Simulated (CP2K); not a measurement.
# Be2C (Fm-3m) in CP2K: equation of state

Aim: energy against volume of Be2C in PBEsol, for its equilibrium volume and stiffness.

Program: CP2K 2026.2. These are calculated values, not measurements. Logs are shortened: lines on timing, memory, paths and dates and some standing lists are left out, and cuts for length are marked.

### Step 1. Starting point

It takes space group Fm-3m (No. 225, cubic). The conventional cell has a = 4.330 Å, b = 4.330 Å, c = 4.330 Å, α = 90.00°, β = 90.00°, γ = 90.00°. Around C (site symmetry m-3m) lie 8 Be at 1.87 Å. Around Be (site symmetry -43m) lie 4 C at 1.87 Å.

### Step 2. Single point, PBEsol, 6.77 Å³/atom

File be2c_eos.inp:

```
&GLOBAL
  PROJECT be2c_eos
  RUN_TYPE ENERGY_FORCE
  PRINT_LEVEL LOW
&END GLOBAL
&FORCE_EVAL
  METHOD QS
  STRESS_TENSOR ANALYTICAL
  &DFT
    BASIS_SET_FILE_NAME BASIS_MOLOPT_UZH
    POTENTIAL_FILE_NAME POTENTIAL_UZH
    &MGRID
      CUTOFF 850
      REL_CUTOFF 60
      NGRIDS 4
    &END MGRID
    &QS
      METHOD GPW
      EPS_DEFAULT 1.0E-10
    &END QS
    &KPOINTS
      SCHEME MONKHORST-PACK 11 11 11
      GAMMA_CENTERED T
      SYMMETRY T
      SYMMETRY_BACKEND SPGLIB
    &END KPOINTS
    &SCF
      SCF_GUESS ATOMIC
      EPS_SCF 1.0E-6
      MAX_SCF 100
      ADDED_MOS 12
      CHOLESKY OFF
      EPS_EIGVAL 1.0E-7
      &DIAGONALIZATION ON
        ALGORITHM STANDARD
      &END DIAGONALIZATION
      &MIXING ON
        METHOD BROYDEN_MIXING
        ALPHA 0.4
        BETA 1.5
        NBUFFER 8
      &END MIXING
      &SMEAR ON
        METHOD FERMI_DIRAC
        ELECTRONIC_TEMPERATURE [K] 580.226
      &END SMEAR
    &END SCF
    &XC
      &XC_FUNCTIONAL
        &GGA_X_PBE_SOL
        &END GGA_X_PBE_SOL
        &GGA_C_PBE_SOL
        &END GGA_C_PBE_SOL
      &END XC_FUNCTIONAL
    &END XC
    &PRINT
      &KPOINTS ON
      &END KPOINTS
      &MULLIKEN ON
      &END MULLIKEN
      &MO ON
        ENERGIES T
        OCCUPATION_NUMBERS T
        &EACH
          QS_SCF 0
        &END EACH
        ADD_LAST NUMERIC
      &END MO
    &END PRINT
  &END DFT
  &SUBSYS
    &CELL
      ABC 3.0617723625 3.0617723626 3.0617723626
      ALPHA_BETA_GAMMA 59.9999999991 59.9999999997 59.9999999998
      PERIODIC XYZ
    &END CELL
    &COORD
      C   0.0000000000 0.0000000000 0.0000000000
      Be  4.5926585438 2.6515726466 1.8749449992
      Be  1.5308861813 0.8838575489 0.6249816664
    &END COORD
    &KIND C
      BASIS_SET TZVP-MOLOPT-PBE-GTH-q4
      POTENTIAL GTH-PBE-q4
    &END KIND
    &KIND Be
      BASIS_SET TZVP-MOLOPT-PBE-GTH-q4
      POTENTIAL GTH-PBE-q4
    &END KIND
    &PRINT
      &ATOMIC_COORDINATES ON
      &END ATOMIC_COORDINATES
      &CELL ON
      &END CELL
      &SYMMETRY ON
      &END SYMMETRY
    &END PRINT
  &END SUBSYS
  &PRINT
    &FORCES ON
    &END FORCES
    &STRESS_TENSOR ON
    &END STRESS_TENSOR
  &END PRINT
&END FORCE_EVAL
```

Potentials or basis: POTENTIAL_UZH C GTH-PBE-q4, Be GTH-PBE-q4; TZVP-MOLOPT-PBE-GTH basis.

Command:

```bash
$ OMP_NUM_THREADS=1 cp2k.psmp -i be2c_eos.inp -o be2c_eos.out
```

be2c_eos.out:

```text

 CP2K| version string:                                       CP2K version 2026.2
 CP2K| Input file name                                              be2c_eos.inp

 GLOBAL| Force Environment number                                              1
 GLOBAL| Basis set file name                                    BASIS_MOLOPT_UZH
 GLOBAL| Potential file name                                       POTENTIAL_UZH
 GLOBAL| MM Potential file name                                     MM_POTENTIAL
 GLOBAL| Coordinate file name                                      __STD_INPUT__
 GLOBAL| Method name                                                        CP2K
 GLOBAL| Project name                                                   be2c_eos
 GLOBAL| Run type                                                   ENERGY_FORCE
 GLOBAL| FFT library                                                       FFTW3
[... 6 lines left out ...]
 GLOBAL| Total number of message passing processes                             1
 GLOBAL| Number of threads for this process                                    1
 GLOBAL| CPU model name                                                  UNKNOWN

 CELL| Volume [angstrom^3]:                                            20.295684
 CELL| Vector a [angstrom]:       3.062     0.000     0.000   |a| =     3.061772
 CELL| Vector b [angstrom]:       1.531     2.652     0.000   |b| =     3.061772
 CELL| Vector c [angstrom]:       1.531     0.884     2.500   |c| =     3.061772
 CELL| Angle (b,c), alpha [degree]:                                    60.000000
 CELL| Angle (a,c), beta  [degree]:                                    60.000000
 CELL| Angle (a,b), gamma [degree]:                                    60.000000
 CELL| Numerically orthorhombic:                                              NO
 CELL| Periodicity                                                           XYZ

 CELL_REF| Volume [angstrom^3]:                                        20.295684
 CELL_REF| Vector a [angstrom     3.062     0.000     0.000   |a| =     3.061772
 CELL_REF| Vector b [angstrom     1.531     2.652     0.000   |b| =     3.061772
 CELL_REF| Vector c [angstrom     1.531     0.884     2.500   |c| =     3.061772
 CELL_REF| Angle (b,c), alpha [degree]:                                60.000000
 CELL_REF| Angle (a,c), beta  [degree]:                                60.000000
 CELL_REF| Angle (a,b), gamma [degree]:                                60.000000
 CELL_REF| Numerically orthorhombic:                                          NO
 CELL_REF| Periodicity                                                       XYZ
[... 9 lines left out ...]
 TOTAL NUMBERS AND MAXIMUM NUMBERS

  Total number of            - Atomic kinds:                                   2
                             - Atoms:                                          3
                             - Shell sets:                                     3
                             - Shells:                                        17
                             - Primitive Cartesian functions:                 17
                             - Cartesian basis functions:                     32
                             - Spherical basis functions:                     31

  Maximum angular momentum of- Orbital basis functions:                        2
                             - Local part of the GTH pseudopotential:          6
                             - Non-local part of the GTH pseudopotential:      0

 MODULE QUICKSTEP: ATOMIC COORDINATES IN ANGSTROM

   Atom Kind Element         X             Y             Z       Z(eff)     Mass
      1    1 C     6      0.000000      0.000000      0.000000   4.0000  12.0107
      2    2 Be    4      4.592659      2.651573      1.874945   4.0000   9.0122
      3    2 Be    4      1.530886      0.883858      0.624982   4.0000   9.0122

 Crystal Symmetry Information
       International Symbol:                                               Fm-3m
       Point Group Symbol:                                                  m-3m
       Schoenflies Symbol:                                                  Oh^5
       Number of Symmetry Operations:                                         48

 SCF PARAMETERS         Density guess:                                    ATOMIC
                        --------------------------------------------------------
                        max_scf:                                             100
[... 7 lines left out ...]
                        --------------------------------------------------------
                        level_shift [a.u.]:                             0.000000
                        added MOs                                        12    0
                        --------------------------------------------------------
                        Mixing method:                            BROYDEN_MIXING
                                                charge density mixing in g-space
                        --------------------------------------------------------
                        Smear method:                                FERMI_DIRAC
                        Electronic temperature [K]:                        580.2
                        Electronic temperature [a.u.]:                  1.84E-03
                        Accuracy threshold:                             1.00E-10
                        --------------------------------------------------------
                        No outer SCF

 *******************************************************************************
                                    Kpoints
 *******************************************************************************
 BRILLOUIN| K-point scheme                                        Monkhorst-Pack
 BRILLOUIN| K-Point grid                                            11   11   11
 BRILLOUIN| Gamma-centered k-point mesh                                     ON
 BRILLOUIN| K-point symmetry accuracy                               0.100000E-05
 BRILLOUIN| K-Point point group symmetrization                                ON
 BRILLOUIN| Symmetry backend                                             SPGLIB
 BRILLOUIN| Symmetry reduction method                                    SPGLIB
 BRILLOUIN| Wavefunction type                                            COMPLEX
 BRILLOUIN| List of Kpoints [2 Pi/Bohr]                                       56
 BRILLOUIN| Number           Weight            X              Y              Z
 BRILLOUIN|     1           0.00601       -0.45455       -0.45455       -0.45455
 BRILLOUIN|     2           0.01803       -0.45455       -0.45455       -0.36364
 BRILLOUIN|     3           0.01803       -0.45455       -0.45455       -0.27273
 BRILLOUIN|     4           0.01803       -0.45455       -0.45455       -0.18182
 BRILLOUIN|     5           0.01803       -0.45455       -0.45455       -0.09091
 BRILLOUIN|     6           0.00451       -0.45455       -0.45455        0.00000
[... 32 lines left out ...]
 BRILLOUIN|    39           0.01803       -0.36364       -0.27273       -0.27273
 BRILLOUIN|    40           0.03606       -0.36364       -0.27273       -0.18182
 [... further k-points ...]
 *******************************************************************************

 Extrapolation method: initial_guess

 Number of electrons:                                                         12
 Number of occupied orbitals:                                                  6
 Number of molecular orbitals:                                                18

 Number of orbital functions:                                                 31
 Number of independent orbital functions:                                     31

 SCF WAVEFUNCTION OPTIMIZATION

  Step     Update method      Time    Convergence         Total energy    Change
  ------------------------------------------------------------------------------
     1 NoMix/Diag. 0.40E+00    9.0     1.71747290       -35.7731932387 -3.58E+01
     2 Broy./Diag. 0.40E+00    7.8     0.08730363       -34.2967817353  1.48E+00
     3 Broy./Diag. 0.40E+00    7.7     0.10179852       -34.6498832236 -3.53E-01
     4 Broy./Diag. 0.40E+00    7.8     0.00978628       -34.8493132837 -1.99E-01
     5 Broy./Diag. 0.40E+00    7.8     0.00348041       -34.8474650662  1.85E-03
     6 Broy./Diag. 0.40E+00    7.8     0.00603347       -34.8613741541 -1.39E-02
     7 Broy./Diag. 0.40E+00    7.8     0.00019961       -34.8657456492 -4.37E-03
     8 Broy./Diag. 0.40E+00    7.8     0.00042899       -34.8663371334 -5.91E-04
     9 Broy./Diag. 0.40E+00    7.7     0.00003709       -34.8663588118 -2.17E-05
    10 Broy./Diag. 0.40E+00    7.8     0.00003984       -34.8664449011 -8.61E-05
    11 Broy./Diag. 0.40E+00    7.8     0.00000230       -34.8664528040 -7.90E-06
    12 Broy./Diag. 0.40E+00    7.6     0.00000081       -34.8664538753 -1.07E-06

  *** SCF run converged in    12 steps ***

  Electronic density on regular grids:        -11.9999999992        0.0000000008
  Core density on regular grids:               11.9999999991       -0.0000000009
  Total charge density on r-space grids:       -0.0000000001
  Total charge density g-space grids:          -0.0000000001

  Overlap energy of the core charge distribution:               0.00000000000157
  Self energy of the core charge distribution:                -41.10720399837871
  Core Hamiltonian energy:                                      5.17917497380321
  Hartree energy:                                               8.39332381831755
  Exchange-correlation energy:                                 -7.33174866901078
  Electronic entropic energy:                                  -0.00000000000000
  Fermi energy:                                                 0.36802847120935

  Total energy:                                               -34.86645387526716
  Total energy (extrapolated to T->0):                        -34.86645387526716

 MO| EIGENVALUES AND OCCUPATION NUMBERS FOR K POINT 1
 MO|
 MO|  Index      Eigenvalue [a.u.]        Eigenvalue [eV]             Occupation
 MO|      1              -3.325611             -90.494481               2.000000
 MO|      2              -3.325408             -90.488952               2.000000
 MO|      3              -0.142037              -3.865017               2.000000
 MO|      4              -0.006391              -0.173921               2.000000
 MO|      5               0.246846               6.717019               2.000000
 MO|      6               0.246846               6.717020               2.000000
[... 10 lines left out ...]
 MO|     17               1.763486              47.986905               0.000000
 MO|     18               2.179734              59.313582               0.000000
 MO| Sum:                                                              12.000000
 MO| E(Fermi):            0.368028 a.u.         10.014564 eV
 MO| Band gap:            0.278650 a.u.          7.582456 eV
[... 302 lines left out ...]
 MO|
 MO|  Index      Eigenvalue [a.u.]        Eigenvalue [eV]             Occupation
 MO|      1              -3.325797             -90.499551               2.000000
 MO|      2              -3.325248             -90.484588               2.000000
 MO|      3              -0.155387              -4.228305               2.000000
 MO|      4               0.083714               2.277963               2.000000
 MO|      5               0.158662               4.317415               2.000000
 MO|      6               0.194522               5.293200               2.000000
[... 10 lines left out ...]
 MO|     17               1.933763              52.620374               0.000000
 MO|     18               1.976973              53.796176               0.000000
 MO| Sum:                                                              12.000000
 MO| E(Fermi):            0.368028 a.u.         10.014564 eV
 MO| Band gap:            0.326209 a.u.          8.876586 eV

 [... the levels of further k-points ...]

 !-----------------------------------------------------------------------------!
                     Mulliken Population Analysis

 #  Atom  Element  Kind  Atomic population                           Net charge
       1     C        1          4.843362                             -0.843362
       2     Be       2          3.578319                              0.421681
       3     Be       2          3.578319                              0.421681
 # Total charge                             12.000000                 -0.000000

 !-----------------------------------------------------------------------------!

 ENERGY| Total FORCE_EVAL ( QS ) energy [hartree]            -34.866454652647754

 FORCES| Atomic forces [hartree/bohr]
 FORCES|   Atom     x               y               z               |f|
 FORCES|      1 -9.82082833E-13 -8.84793418E-13 -1.03195403E-12   1.67698396E-12
 FORCES|      2 -5.93130714E-08 -2.48613753E-08 -1.04738815E-07   1.22907884E-07
 FORCES|      3  5.93145968E-08  2.48627342E-08  1.04740316E-07   1.22910173E-07
 FORCES| Sum     5.43351265E-13  4.74046999E-13  4.68649975E-13
 FORCES| Total atomic force                                       8.59990671E-13

 STRESS| Analytical stress tensor [bar]
 STRESS|                        x                   y                   z
 STRESS|      x        2.40928122032E+04   5.07417104163E+00   3.52117057558E+00
 STRESS|      y        5.07417104163E+00   2.40886950087E+04   1.72937659361E+00
 STRESS|      z        3.52117057558E+00   1.72937659361E+00   2.40868314093E+04
 STRESS| 1/3 Trace                                             2.40894462071E+04
 STRESS| Determinant                                           1.39791385899E+13

 STRESS| Eigenvectors and eigenvalues of the analytical stress tensor [bar]
 STRESS|                        1                   2                   3
 STRESS| Eigenvalues   2.40848466246E+04   2.40858608325E+04   2.40976311641E+04
 STRESS|      x          -0.598690388213      0.141778190842      0.788332901548
 STRESS|      y           0.512926297076     -0.688074817386      0.513283215631
 STRESS|      z           0.615204382974      0.711654403683      0.339222017105
```

Run time: 1.8 min. Hardware: 1 thread of Arm Neoverse N1, shared host; peak memory 0.28 GiB.

What came out:

| Property | Result |
| --- | --- |
| Free energy | -948.7645 eV |
| Pressure | 2.4 GPa |
| Band gap on the k mesh | 3.16 eV, indirect (least direct gap 4.16 eV) |
| Mulliken charges | C -0.84; Be +0.42 e |

Caveat: Mulliken charges move with the basis; the potentials were made for another functional, which shifts forces and pressure; an odd mesh through Γ misses points on the zone boundary, where band edges often lie; the basis of atomic orbitals isn't converged, which shifts pressures, moduli and gaps.

### Step 3. Single point, PBEsol, 6.63 Å³/atom (volume scaled by 0.98)

Changes to be2c_eos.inp since step 2:

```diff
@@ -11,2 +11,3 @@
     POTENTIAL_FILE_NAME POTENTIAL_UZH
+    WFN_RESTART_FILE_NAME previous-RESTART.kp
     &MGRID
@@ -27,3 +28,3 @@
     &SCF
-      SCF_GUESS ATOMIC
+      SCF_GUESS RESTART
       EPS_SCF 1.0E-6
@@ -72,4 +73,4 @@
     &CELL
-      ABC 3.0617723625 3.0617723626 3.0617723626
-      ALPHA_BETA_GAMMA 59.9999999991 59.9999999997 59.9999999998
+      ABC 3.0412229355 3.0412229356 3.0412229356
+      ALPHA_BETA_GAMMA 59.9999999990 59.9999999996 60.0000000000
       PERIODIC XYZ
@@ -78,4 +79,4 @@
       C   0.0000000000 0.0000000000 0.0000000000
-      Be  4.5926585438 2.6515726466 1.8749449992
-      Be  1.5308861813 0.8838575489 0.6249816664
+      Be  4.5618344033 2.6337763208 1.8623610965
+      Be  1.5206114678 0.8779254403 0.6207870322
     &END COORD
```

Potentials or basis: POTENTIAL_UZH C GTH-PBE-q4, Be GTH-PBE-q4; TZVP-MOLOPT-PBE-GTH basis.

Command:

```bash
$ OMP_NUM_THREADS=1 cp2k.psmp -i be2c_eos.inp -o be2c_eos.out
```

Wall time 89 s (1 thread of Arm Neoverse N1, shared host); peak memory 0.28 GiB.

It converged, with:

```yaml
Free_energy: -948.7531 eV
Pressure: 6.6 GPa
Band_gap_on_the_k_mesh: 3.20 eV, indirect (least direct gap 4.19 eV)
Mulliken_charges: C -0.81; Be +0.40 e
```

Caveat: Mulliken charges move with the basis; the potentials were made for another functional, which shifts forces and pressure; an odd mesh through Γ misses points on the zone boundary, where band edges often lie; the basis of atomic orbitals isn't converged, which shifts pressures, moduli and gaps.

(Continued in part 2 of 2.)
